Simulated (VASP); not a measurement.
# Te2Pt (Moncheite) (P-3m1) in VASP: a series of runs, part 2 of 2

VASP 6.6.1. Earlier steps stand in the parts before.

### 3 Single point, PBE

INCAR

```
ALGO     = Normal         # electronic algorithm
EDIFF    = 1E-6           # SCF threshold, eV
ENCUT    = 550            # plane-wave cutoff, eV
GGA      = PE             # functional
ISIF     = 2              # what is computed and relaxed
ISMEAR   = 0              # smearing method
LASPH    = True           # aspherical terms in the spheres
LCHARG   = False          # write CHGCAR
LREAL    = False          # projectors in reciprocal space
LWAVE    = False          # write WAVECAR
NBANDS   = 18             # bands
NELM     = 60             # most SCF steps
PREC     = Accurate       # precision mode
SIGMA    = 0.05           # smearing width, eV
```

KPOINTS

```
k-points
0
Gamma
  8 8 5
```

POSCAR

```
Te2Pt
1.0
    4.0100000000      0.0000000000      0.0000000000
   -2.0050000000      3.4727618692      0.0000000000
    0.0000000000      0.0000000000      5.2010000000
Pt Te
1 2
Cartesian
    0.0000000000      0.0000000000      0.0000000000
    2.0050000002      1.1575872896      3.9007500000
   -0.0000000002      2.3151745796      1.3002500000
```

Potentials or basis: VASP PAW PBE potentials, release 64 (Pt_GW, Te_GW).

Command:

```sh
> cat potpaw_PBE.64/Pt_GW/POTCAR potpaw_PBE.64/Te_GW/POTCAR > POTCAR
> mpirun -np 1 vasp_std > vasp.out
```

Run time: 26 s. Hardware: 1 thread of Intel Xeon 6975P-C (Granite Rapids), shared host; peak memory 0.23 GiB.

The run converged. Its results:

```yaml
Free_energy: -13.4637 eV
Pressure: 8.2 GPa
Largest_force: 0.944 eV/Å
Band_gap_on_the_k_mesh: none (metal or under the smearing width)
```

Forces on the atoms (eV/Å):
```
Pt   0.000  0.000  0.000
Te   0.000  0.000 -0.944
Te   0.000  0.000  0.944
```

Stress tensor (GPa, compression positive):
```
8.72 0.00 0.00
0.00 8.72 0.00
0.00 0.00 7.19
```

Levels at points of the mesh, in eV from the Fermi level:
| k point | band 8 | band 9 | band 10 | band 11 | band 12 | band 13 | band 14 | band 15 |
| --- | --- | --- | --- | --- | --- | --- | --- | --- |
| (0.00, 0.00, 0.00) | -2.87 | -0.70 | -0.70 | 1.05 | 1.05 | 1.23 | 2.60 | 4.27 |
| (0.50, 0.00, 0.00) | -3.82 | -3.70 | -3.61 | -3.05 | 0.11 | 2.50 | 3.58 | 5.20 |

### 4 Single point, PBE

run.py

```python
from ase.calculators.vasp import Vasp
from ase.dft.bandgap import bandgap
from ase.io import read

atoms = read('Te2Pt.xyz')
calc = Vasp(
    directory='calc',
    xc='pbe',
    pp='PBE',
    setups={'base': 'minimal', 'Pt': '_GW', 'Te': '_GW'},
    prec='Accurate',
    encut=550,
    ediff=1e-07,
    ismear=0,
    sigma=0.05,
    lreal=False,
    lasph=True,
    nelm=100,
    algo='Normal',
    isif=2,
    lwave=False,
    lcharg=False,
    kpts=[8, 8, 5],
    gamma=True,
    nbands=18,
)
atoms.calc = calc

print('energy (eV):', atoms.get_potential_energy())
print('free energy (eV):', atoms.get_potential_energy(force_consistent=True))
print('forces (eV/A):')
print(atoms.get_forces())
print('stress (eV/A^3, Voigt):', atoms.get_stress())
print('Fermi level (eV):', calc.get_fermi_level())
gap, top, bottom = bandgap(calc)
print('band gap (eV):', gap, 'from (spin, k, band)', top, 'to', bottom)
```

Te2Pt.xyz

```xyz
3
Lattice="4.0100000000 0.0000000000 0.0000000000 -2.0050000000 3.4727618692 0.0000000000 0.0000000000 0.0000000000 5.2010000000" Properties=species:S:1:pos:R:3 pbc="T T T"
Pt     0.0000000000      0.0000000000      0.0000000000
Te     2.0050000002      1.1575872896      3.9007500000
Te    -0.0000000002      2.3151745796      1.3002500000
```

Command:

```sh
> python run.py
```

Run time: 30 s. Hardware: 1 thread of Intel Xeon 6975P-C (Granite Rapids), shared host; peak memory 0.23 GiB.

It converged, with:

| Quantity | Value |
| --- | --- |
| Free energy | -13.4637 eV |
| Pressure | 8.2 GPa |
| Largest force | 0.944 eV/Å |
| Band gap on the k mesh | none (metal or under the smearing width) |

Forces in eV/Å, atoms in the order of the input:
```
Pt   0.000  0.000  0.000
Te   0.000  0.000 -0.944
Te   0.000  0.000  0.944
```

Stress tensor (GPa, compression positive):
```
8.71 0.00 0.00
0.00 8.71 0.00
0.00 0.00 7.18
```

Levels at points of the mesh, in eV from the Fermi level:
```
           k point  band 9  band 10  band 11  band 12  band 13  band 14
(0.00, 0.00, 0.00)   -0.70    -0.70     1.05     1.05     1.23     2.60
(0.50, 0.00, 0.00)   -3.70    -3.61    -3.05     0.11     2.50     3.58
```

Spin-orbit coupling is left out, which matters for the levels of Pt, Te.

### 5 Single point, revPBE+D3(BJ), spin-orbit coupling, no magnetisation (volume scaled by 0.92)

run.py

```python
from ase.calculators.vasp import Vasp
from ase.dft.bandgap import bandgap
from ase.spacegroup import crystal

atoms = crystal(
    ['Pt', 'Te'],
    basis=[[0.0, 0.0, 0.0], [0.6666666667, 0.3333333333, 0.75]],
    spacegroup=164,
    setting=1,
    cellpar=[3.90008119, 3.90008119, 5.05843449, 90.0, 90.0, 120.0],
    primitive_cell=True,
)
calc = Vasp(
    directory='calc',
    xc='revpbe',
    pp='PBE',
    setups='materialsproject',
    prec='Accurate',
    encut=520,
    ediff=1e-07,
    ismear=0,
    sigma=0.1,
    lreal=False,
    lasph=True,
    nelm=100,
    algo='Fast',
    isif=2,
    lwave=False,
    lcharg=True,
    lorbit=11,
    lsorbit=True,
    gga_compat=False,
    lmaxmix=4,
    ivdw=12,
    lvhar=True,
    kpts=[6, 6, 4],
    gamma=True,
    nbands=35,
)
atoms.calc = calc

print('energy (eV):', atoms.get_potential_energy())
print('free energy (eV):', atoms.get_potential_energy(force_consistent=True))
print('forces (eV/A):')
print(atoms.get_forces())
print('stress (eV/A^3, Voigt):', atoms.get_stress())
print('Fermi level (eV):', calc.get_fermi_level())
gap, top, bottom = bandgap(calc)
print('band gap (eV):', gap, 'from (spin, k, band)', top, 'to', bottom)
```

Potentials or basis: VASP PAW PBE potentials, release 64 (Pt, Te).

Command:

```sh
> python run.py
```

Run time: 4.5 min. Hardware: 1 thread of Intel Xeon 6975P-C (Granite Rapids), shared host; peak memory 0.5 GiB.

The run converged. Its results:

```yaml
Free_energy: -15.6235 eV
Pressure: 15.1 GPa
Largest_force: 2.358 eV/Å
Valence_electrons_inside_the_program's_atomic_spheres: Pt 9.77; Te 3.43
Dispersion_energy_per_atom: -1.162 eV
```

Forces on the atoms (eV/Å):
```
Pt   0.000  0.000  0.000
Te   0.000  0.000 -2.358
Te   0.000  0.000  2.358
```

Stress tensor (GPa, compression positive):
```
17.09  0.00  0.00
 0.00 17.09  0.00
 0.00  0.00 11.05
```

Caveat: the PAW data sets were made with another functional, which shifts forces and pressure a little.

### 6 Molecular dynamics, LDA (cell strained at random at fixed volume)

INCAR

```
SYSTEM = Te2Pt
PREC = Normal
ENCUT = 420
EDIFF = 1E-5
ISMEAR = 0
SIGMA = 0.1
LREAL = Auto
LASPH = .True.
NELM = 80
ALGO = Fast
ISIF = 2
LWAVE = .False.
LCHARG = .False.
IBRION = 0
NSW = 50
POTIM = 3
TEBEG = 1000
TEEND = 1000
ISYM = 0
NELMIN = 4
RANDOM_SEED = 881838 0 0
MDALGO = 2
SMASS = 0
```

KPOINTS

```
regular mesh
0
Gamma
  2 2 2
  0 0 0
```

POSCAR

```
Te2Pt
1.0
    8.0289600000     -0.0332460000     -0.0126900000
   -4.0432720000      6.9374280000      0.0061460000
   -0.0082300000     -0.0001490000      5.2138540000
Pt Te
4 8
Cartesian
    0.0000000000      0.0000000000      0.0000000000
   -2.0216360000      3.4687140000      0.0030730000
    4.0144800000     -0.0166230000     -0.0063450000
    1.9928440000      3.4520910000     -0.0032720000
    1.9962688341      1.1450442495      3.9071848333
   -0.0253671663      4.6137582502      3.9102578333
    6.0107488337      1.1284212502      3.9008398333
    3.9891128337      4.5971352502      3.9039128333
   -0.0116548341      2.3068977505      1.3033971667
   -2.0332908337      5.7756117498      1.3064701667
    4.0028251667      2.2902747505      1.2970521667
    1.9811891667      5.7589887505      1.3001251667
```

Potentials or basis: VASP PAW LDA potentials, release 64 (Pt, Te).

Command:

```sh
> cat potpaw_LDA.64/Pt/POTCAR potpaw_LDA.64/Te/POTCAR > POTCAR
> mpirun -np 1 vasp_std > vasp.out
```

Wall time 6.3 min (1 thread of Intel Xeon 6975P-C (Granite Rapids), shared host); peak memory 0.28 GiB.

Step by step:
| step | potential energy change (eV) | largest force (eV/Å) | pressure (GPa) | volume (Å³) | temperature (K) |
| --- | --- | --- | --- | --- | --- |
| 1 | 0.0000 | 0.5462 | 2.39 | 289.71 | 1000 |
| 3 | 0.0334 | 0.8830 | 2.36 | 289.71 | 977 |
| 5 | 0.1395 | 1.3810 | 2.40 | 289.71 | 904 |
| 7 | 0.3028 | 1.9748 | 2.46 | 289.71 | 800 |
| 9 | 0.4971 | 2.4506 | 2.51 | 289.71 | 687 |
| 11 | 0.6983 | 2.8513 | 2.46 | 289.71 | 584 |
| 13 | 0.8817 | 3.1418 | 2.31 | 289.71 | 512 |
| 15 | 1.0272 | 3.1622 | 2.09 | 289.71 | 484 |
| 17 | 1.1315 | 2.9898 | 1.77 | 289.71 | 510 |
| 19 | 1.2026 | 2.6451 | 1.16 | 289.71 | 597 |
| 21 | 1.2645 | 2.5048 | 0.46 | 289.71 | 746 |
| 23 | 1.3489 | 2.5352 | -0.30 | 289.71 | 951 |
| 25 | 1.4874 | 2.7545 | -1.00 | 289.71 | 1194 |
| 27 | 1.7048 | 2.8586 | -1.64 | 289.71 | 1434 |
| 29 | 2.0031 | 2.9862 | -2.11 | 289.71 | 1618 |
| 31 | 2.3540 | 3.1286 | -2.51 | 289.71 | 1698 |
| 33 | 2.7321 | 3.2278 | -2.69 | 289.71 | 1648 |
| 35 | 3.0915 | 3.3346 | -2.76 | 289.71 | 1498 |
| 37 | 3.3900 | 3.4130 | -2.82 | 289.71 | 1310 |
| 39 | 3.6061 | 3.3205 | -2.78 | 289.71 | 1138 |
| 41 | 3.7346 | 3.1989 | -2.79 | 289.71 | 1015 |
| 43 | 3.7837 | 2.8695 | -2.71 | 289.71 | 948 |
| 45 | 3.7686 | 2.6387 | -2.62 | 289.71 | 933 |
| 47 | 3.7023 | 2.4043 | -2.47 | 289.71 | 958 |
| 49 | 3.6099 | 2.3445 | -2.17 | 289.71 | 1006 |
| 50 | 3.5543 | 2.3499 | -2.00 | 289.71 | 1036 |

Caveat: the k mesh is coarse (spacing up to 0.60 Å⁻¹), so the values aren't converged. Spin-orbit coupling is left out, which matters for the levels of Pt, Te.

### 7 The runs side by side

```tsv
task	level	potentials or basis	spin	cell	k mesh	cutoff (eV)	smearing	supercell matrix	temperature	mesh quality	gap on the mesh (eV)	pressure (GPa)	largest force (eV/Å)
single point	PBE	VASP PAW PBE potentials, release 64 (Pt_GW, Te_GW)	off	as given	4 × 4 × 3	450	gaussian 0.02 eV	-	-	coarse	none	8.2	0.77
single point	PBE	VASP PAW PBE potentials, release 64 (Pt_GW, Te_GW)	off	as given	8 × 8 × 5	550	gaussian 0.05 eV	-	-	not flagged	none	8.2	0.94
single point	revPBE+D3(BJ)	VASP PAW PBE potentials, release 64 (Pt, Te)	SOC, no magnetisation	volume scaled by 0.92	6 × 6 × 4	520	gaussian 0.1 eV	-	-	not flagged	-	15.1	2.36
molecular dynamics	LDA	VASP PAW LDA potentials, release 64 (Pt, Te)	off	cell strained at random at fixed volume	2 × 2 × 2	420	gaussian 0.1 eV	[2, 0, 0, 0, 2, 0, 0, 0, 1]	1000	coarse	-	-	-
```

Caveats: some runs use coarse meshes; the PAW data sets were made with another functional, which shifts forces and pressure a little (some runs).

Absolute energies hang on the potentials; compare differences alone.
